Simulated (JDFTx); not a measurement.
# HgS (Fm-3m) in JDFTx: reference runs, part 2 of 2

JDFTx 1.7.0 (patched build). Earlier steps stand in the parts before.

### 6 Equation of state, PBEsol, 21.74 Å³/atom

HgS.in reads:

```
lattice \
    0.0000000000     5.2737815282     5.2737815282 \
    5.2737815282     0.0000000000     5.2737815282 \
    5.2737815282     5.2737815282     0.0000000000
coords-type Lattice
ion Hg     0.0000000000     0.0000000000     0.0000000000 1
ion S      0.5000000000     0.5000000000     0.5000000000 1

ion-species pseudo/Hg.upf
ion-species pseudo/S.upf
elec-cutoff 33 264
elec-ex-corr gga-PBEsol
kpoint-folding 8 8 8
elec-smearing Fermi 0.0018374661
elec-n-bands 19
electronic-SCF nIterations 100 energyDiffThreshold 1e-09
electronic-minimize nIterations 30 energyDiffThreshold 1e-7
forces-output-coords Cartesian

dump-name run.$VAR
dump End Ecomponents EigStats BandEigs Kpoints Forces Stress ElecDensity Dtot KEdensity
```

Potentials or basis: PseudoDojo-SR-PBEsol-0.4.1-standard with smoothed tails.

Launch:

```
$ jdftx -c 1 -i HgS.in -o HgS.out
```

Standard output:

```text
*************** JDFTx 1.7.0 (patched build) ***************

Input parsed successfully to the following command list (including defaults):
[... the input with its defaults ...]

---------- Setting up symmetries ----------

Found 48 point-group symmetries of the bravais lattice
Found 48 space-group symmetries with basis
Applied RMS atom displacement 0 bohrs to make symmetries exact.

---------- Initializing the Grid ----------
R =
[            0      5.27378      5.27378  ]
[      5.27378            0      5.27378  ]
[      5.27378      5.27378            0  ]
unit cell volume = 293.357
G =
[    -0.5957     0.5957     0.5957  ]
[     0.5957    -0.5957     0.5957  ]
[     0.5957     0.5957    -0.5957  ]
Minimum fftbox size, Smin = [  56  56  56  ]
Chosen fftbox size, S = [  56  56  56  ]

---------- Initializing tighter grid for wavefunction operations ----------
R =
[            0      5.27378      5.27378  ]
[      5.27378            0      5.27378  ]
[      5.27378      5.27378            0  ]
unit cell volume = 293.357
G =
[    -0.5957     0.5957     0.5957  ]
[     0.5957    -0.5957     0.5957  ]
[     0.5957     0.5957    -0.5957  ]
Minimum fftbox size, Smin = [  40  40  40  ]
Chosen fftbox size, S = [  40  40  40  ]

---------- Exchange Correlation functional ----------
Initalized PBEsol GGA exchange.
Initalized PBEsol GGA correlation.

---------- Setting up pseudopotentials ----------
Width of ionic core gaussian charges (only for fluid interactions / plotting) set to 0

Reading pseudopotential file 'pseudo/Hg.upf':
  'Hg' pseudopotential, 'PBESOL' functional
  Generated using ONCVPSP code by D. R. Hamann
  20 valence electrons, 4 orbitals, 7 projectors, 1001 radial grid points, with lMax = 3
    5S    l: 0   occupation:  2.0   eigenvalue: -4.345523
    5P    l: 1   occupation:  6.0   eigenvalue: -2.445050
    5D    l: 2   occupation: 10.0   eigenvalue: -0.363070
    6S    l: 0   occupation:  2.0   eigenvalue: -0.252345
  Core radius for overlap checks: 1.57 bohrs.

Reading pseudopotential file 'pseudo/S.upf':
  'S' pseudopotential, 'PBESOL' functional
  Generated using ONCVPSP code by D. R. Hamann
  6 valence electrons, 2 orbitals, 6 projectors, 1001 radial grid points, with lMax = 2
    3S    l: 0   occupation:  2.0   eigenvalue: -0.631879
    3P    l: 1   occupation:  4.0   eigenvalue: -0.256451
  Core radius for overlap checks: 1.58 bohrs.

Initialized 2 species with 2 total atoms.

Folded 1 k-points by 8x8x8 to 512 k-points.

---------- Setting up k-points, bands, fillings ----------
Reduced to 29 k-points under symmetry.
Computing the number of bands and number of electrons
Calculating initial fillings.
nElectrons:  26.000000   nBands: 19   nStates: 29

----- Setting up reduced wavefunction bases (one per k-point) -----
average nbasis = 2655.572 , ideal nbasis = 2656.203

---------- Setting up ewald sum ----------
Optimum gaussian width for ewald sums = 2.395260 bohr.
Real space sum over 1331 unit cells with max indices [  5  5  5  ]
Reciprocal space sum over 2197 terms with max indices [  6  6  6  ]

---------- Allocating electronic variables ----------
Initializing wave functions:  linear combination of atomic orbitals
Note: number of bands (19) exceeds available atomic orbitals (14)
Hg pseudo-atom occupations:   s ( 2 2 )  p ( 6 )  d ( 10 )
S pseudo-atom occupations:   s ( 2 )  p ( 4 )
	FillingsUpdate:  mu: +0.439731970  nElectrons: 26.000000
LCAOMinimize: Iter:   0  F: -166.3164534503663390  |grad|_K:  3.682e-03  alpha:  1.000e+00
	FillingsUpdate:  mu: +0.392396650  nElectrons: 26.000000
LCAOMinimize: Iter:   1  F: -166.3535325663443700  |grad|_K:  2.385e-04  alpha:  4.951e-01  linmin:  2.174e-01  cgtest: -1.000e+00
LCAOMinimize: 	Bad step direction: g.d > 0.
[... 7 lines of inner loops ...]
LCAOMinimize: Iter:   4  F: -166.3536830126909365  |grad|_K:  1.744e-06  alpha:  8.973e-01  linmin:  3.522e-04  cgtest:  4.671e-02
	FillingsUpdate:  mu: +0.394751231  nElectrons: 26.000000
LCAOMinimize: Iter:   5  F: -166.3536830243612883  |grad|_K:  4.066e-07  alpha:  7.333e-01  linmin: -4.560e-05  cgtest:  6.137e-04
LCAOMinimize: Converged (|Delta F|<1.000000e-06 for 2 iters).

-------- Electronic minimization -----------
Will mix electronic density at each iteration.
	FillingsUpdate:  mu: +0.394751231  nElectrons: 26.000000
	FillingsUpdate:  mu: +0.390602570  nElectrons: 26.000000
SCF: Cycle:  0   F: -166.404564823452603   dF: -5.088e-02   |Residual|: 7.507e-02   |deigs|: 1.106e-01
	FillingsUpdate:  mu: +0.376797376  nElectrons: 26.000000
SCF: Cycle:  1   F: -166.415789982478913   dF: -1.123e-02   |Residual|: 1.921e-02   |deigs|: 1.282e-02
	FillingsUpdate:  mu: +0.373066186  nElectrons: 26.000000
SCF: Cycle:  2   F: -166.416205911290206   dF: -4.159e-04   |Residual|: 5.698e-03   |deigs|: 2.518e-03
	FillingsUpdate:  mu: +0.372792320  nElectrons: 26.000000
SCF: Cycle:  3   F: -166.416219631813647   dF: -1.372e-05   |Residual|: 2.161e-03   |deigs|: 1.139e-03
	FillingsUpdate:  mu: +0.372944311  nElectrons: 26.000000
SCF: Cycle:  4   F: -166.416221331120312   dF: -1.699e-06   |Residual|: 4.038e-04   |deigs|: 4.568e-04
	FillingsUpdate:  mu: +0.372942580  nElectrons: 26.000000
SCF: Cycle:  5   F: -166.416221846581493   dF: -5.155e-07   |Residual|: 1.003e-04   |deigs|: 2.159e-04
	FillingsUpdate:  mu: +0.372966158  nElectrons: 26.000000
SCF: Cycle:  6   F: -166.416221994918516   dF: -1.483e-07   |Residual|: 7.788e-05   |deigs|: 1.406e-04
	FillingsUpdate:  mu: +0.372963876  nElectrons: 26.000000
SCF: Cycle:  7   F: -166.416222052811491   dF: -5.789e-08   |Residual|: 3.479e-05   |deigs|: 1.959e-04
	FillingsUpdate:  mu: +0.372970347  nElectrons: 26.000000
SCF: Cycle:  8   F: -166.416222069609518   dF: -1.680e-08   |Residual|: 2.324e-05   |deigs|: 1.281e-04
	FillingsUpdate:  mu: +0.372967957  nElectrons: 26.000000
SCF: Cycle:  9   F: -166.416222076911851   dF: -7.302e-09   |Residual|: 2.865e-06   |deigs|: 1.837e-04
	FillingsUpdate:  mu: +0.372967912  nElectrons: 26.000000
SCF: Cycle: 10   F: -166.416222078686104   dF: -1.774e-09   |Residual|: 3.592e-06   |deigs|: 1.696e-04
	FillingsUpdate:  mu: +0.372968375  nElectrons: 26.000000
SCF: Cycle: 11   F: -166.416222079565216   dF: -8.791e-10   |Residual|: 3.055e-06   |deigs|: 1.714e-04
	FillingsUpdate:  mu: +0.372968771  nElectrons: 26.000000
SCF: Cycle: 12   F: -166.416222079790202   dF: -2.250e-10   |Residual|: 6.492e-07   |deigs|: 1.119e-04
SCF: Converged (|Delta E|<1.000000e-09 for 2 iters).

Setting wave functions to eigenvectors of Hamiltonian

# Stress tensor in Cartesian coordinates [Eh/a0^3]:
[  0.000170282            0            0  ]
[            0  0.000170282            0  ]
[            0            0  0.000170282  ]

# Ionic positions in lattice coordinates:
ion Hg   0.000000000000000   0.000000000000000   0.000000000000000 1
ion S   0.500000000000000   0.500000000000000   0.500000000000000 1

# Forces in Cartesian coordinates:
force Hg   0.000000000000000  -0.000000000000000  -0.000000000000000 1
force S   0.000000000000000   0.000000000000000  -0.000000000000000 1

# Energy components:
   Eewald =     -107.1591487336668536
       EH =       46.8394696006043674
     Eloc =     -145.6265620031290098
      Enl =        7.4839907201956644
      Exc =      -30.5472328257251853
 Exc_core =       11.1563098538890806
       KE =       51.4372781864310866
-------------------------------------
     Etot =     -166.4158952014008719
       TS =        0.0003268783893336
-------------------------------------
        F =     -166.4162220797902023

IonicMinimize: Iter:   0  F: -166.416222079790202  |grad|_K:  1.073e-41
IonicMinimize: Converged (|grad|_K<1.000000e-04).

#--- Lowdin population analysis ---
# oxidation-state Hg +1.001
# oxidation-state S -0.820

Dumping 'run.eigStats' ...
	eMin: -3.829939 at state 0 ( [ +0.000000 +0.000000 +0.000000 ] spin 0 )
	HOMO: +0.371361 at state 10 ( [ +0.000000 +0.125000 -0.250000 ] spin 0 )
	mu  : +0.372969
	LUMO: +0.373940 at state 9 ( [ +0.000000 +0.125000 -0.375000 ] spin 0 )
	eMax: +0.880999 at state 20 ( [ +0.000000 +0.500000 +0.500000 ] spin 0 )
	HOMO-LUMO gap: +0.002579
	Optical gap  : +0.040501 at state 9 ( [ +0.000000 +0.125000 -0.375000 ] spin 0 )
Done!
```

Results:

| Quantity | Value |
| --- | --- |
| Free energy | -4528.4161 eV |
| Pressure | -5.0 GPa |
| Band gap on the k mesh | none (metal or under the smearing width) |
| Loewdin charges | Hg +1.00; S -0.82 e |

### 7 Equation of state, PBEsol, 22.17 Å³/atom (volume scaled by 1.02)

HgS.in, as its differences from that of step 6:

```diff
@@ -1,5 +1,5 @@
 lattice \
-    0.0000000000     5.2737815282     5.2737815282 \
-    5.2737815282     0.0000000000     5.2737815282 \
-    5.2737815282     5.2737815282     0.0000000000
+    0.0000000000     5.3087082514     5.3087082514 \
+    5.3087082514     0.0000000000     5.3087082514 \
+    5.3087082514     5.3087082514     0.0000000000
 coords-type Lattice
```

Launch:

```
$ jdftx -c 1 -i HgS.in -o HgS.out
```

It converged, with:

```
Free energy            : -4528.3861 eV
Pressure               : -6.1 GPa
Band gap on the k mesh : none (metal or under the smearing width)
Loewdin charges        : Hg +0.99; S -0.81 e
```

### 8 Equation of state, PBEsol, 22.60 Å³/atom (volume scaled by 1.04)

HgS.in, as its differences from that of step 7:

```diff
@@ -1,5 +1,5 @@
 lattice \
-    0.0000000000     5.3087082514     5.3087082514 \
-    5.3087082514     0.0000000000     5.3087082514 \
-    5.3087082514     5.3087082514     0.0000000000
+    0.0000000000     5.3431813490     5.3431813490 \
+    5.3431813490     0.0000000000     5.3431813490 \
+    5.3431813490     5.3431813490     0.0000000000
 coords-type Lattice
```

Launch:

```
$ jdftx -c 1 -i HgS.in -o HgS.out
```

Results (log left out):

```
Free energy            : -4528.3508 eV
Pressure               : -7.0 GPa
Band gap on the k mesh : none (metal or under the smearing width)
Loewdin charges        : Hg +0.98; S -0.81 e
```

### 9 Equation of state, PBEsol, 23.04 Å³/atom (volume scaled by 1.06)

HgS.in, as its differences from that of step 8:

```diff
@@ -1,5 +1,5 @@
 lattice \
-    0.0000000000     5.3431813490     5.3431813490 \
-    5.3431813490     0.0000000000     5.3431813490 \
-    5.3431813490     5.3431813490     0.0000000000
+    0.0000000000     5.3772152689     5.3772152689 \
+    5.3772152689     0.0000000000     5.3772152689 \
+    5.3772152689     5.3772152689     0.0000000000
 coords-type Lattice
```

Potentials or basis: PseudoDojo-SR-PBEsol-0.4.1-standard with smoothed tails.

Launch:

```
$ jdftx -c 1 -i HgS.in -o HgS.out
```

Results (log left out):

```yaml
Free_energy: -4528.3109 eV
Pressure: -7.8 GPa
Band_gap_on_the_k_mesh: none (metal or under the smearing width)
Loewdin_charges: Hg +0.97; S -0.80 e
```

### 10 Equation of state, PBEsol

No new run: the results of the series are fitted here.

Results:

```
Equilibrium volume : 20.22 Å³/atom (rough: see the caveat)
Bulk modulus       : 83 GPa (rough)
```

Energy against volume, from the lowest point:
```
volume (Å³/atom)  energy (meV/atom)
          20.431               0.00
          20.866               4.51
          21.301              12.99
          21.736              24.95
          22.170              39.95
          22.605              57.61
          23.040              77.57
```

Caveat: the minimum lies near or beyond the end of the volumes run.
